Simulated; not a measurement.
SrMn2P2:

```
CELL_PARAMETERS angstrom
3.85173 0.00000 0.00000
-1.92586 3.33569 0.00000
0.00000 0.00000 7.12575
ATOMIC_POSITIONS crystal
Sr 0.00000 0.00000 0.00000
Mn 0.33333 0.66667 0.61223
Mn 0.66667 0.33333 0.38777
P 0.33333 0.66667 0.29406
P 0.66667 0.33333 0.70594
```

The cell is a database's computed one.

* Program: an electronic-structure code
* Task: relaxation of cell and atoms
* Functional: revPBE
* Potentials or basis: built-in PAW
* Cutoff: 420 eV (not typed: the program's choice for these potentials)
* k mesh: 6 × 6 × 3
* Occupations: fermi-dirac, width 0.05 eV
* Spin: collinear spin, ferromagnetic start
* Starting moments: [0.0, 4.0, 4.0, 0.0, 0.0] μB

At the start: volume 18.31 Å³/atom.

**Question.** How do energy, volume and symmetry change on relaxing?

**Answer.** It ends after 5 steps and the volume is 18.79 Å³/atom (+2.6 %); space group P-3m1 (No. 164, to 0.05 Å); moment 4.61 μB per cell.

The path:
```
step  energy change (eV)  largest force (eV/Å)  volume (Å³)
   1              0.0000                0.1450        91.55
   2             -0.0097                0.1958        93.36
   3             -0.0152                0.0105        93.91
   4             -0.0153                0.0015        93.97
   5             -0.0157                0.0016        93.97
```

Final structure:
```xyz
5
Lattice="3.8905 0.0000 0.0000 -1.9453 3.3693 0.0000 0.0000 0.0000 7.1687" Properties=species:S:1:pos:R:3 pbc="T T T"
Sr    0.0000    0.0000    0.0000
Mn    0.0000    2.2462    4.3900
Mn    1.9453    1.1231    2.7786
P     0.0000    2.2462    2.1016
P     1.9453    1.1231    5.0671
```

Caveat: the plane-wave basis is chosen anew once the cell has moved, so the energies of steps on either side of that aren't comparable; only a ferromagnetic start was run, and an antiferromagnetic order may lie lower in energy; the PAW data sets come from PBE, with cores solved anew for the run's functional, which leaves a small shift of forces and pressure.

The revPBE cell relaxation behind this (5 atoms in its input) took 26 s (wall time) on 2 threads of Arm Neoverse V2, with a peak memory of 0.44 GiB. Command: `dft run input.yaml --threads 2 --pin off --max-ram 5632MiB --backend cpu --events-out ev --progress --plain --runs-dir out`. The host was shared with other jobs. The program was a development build.
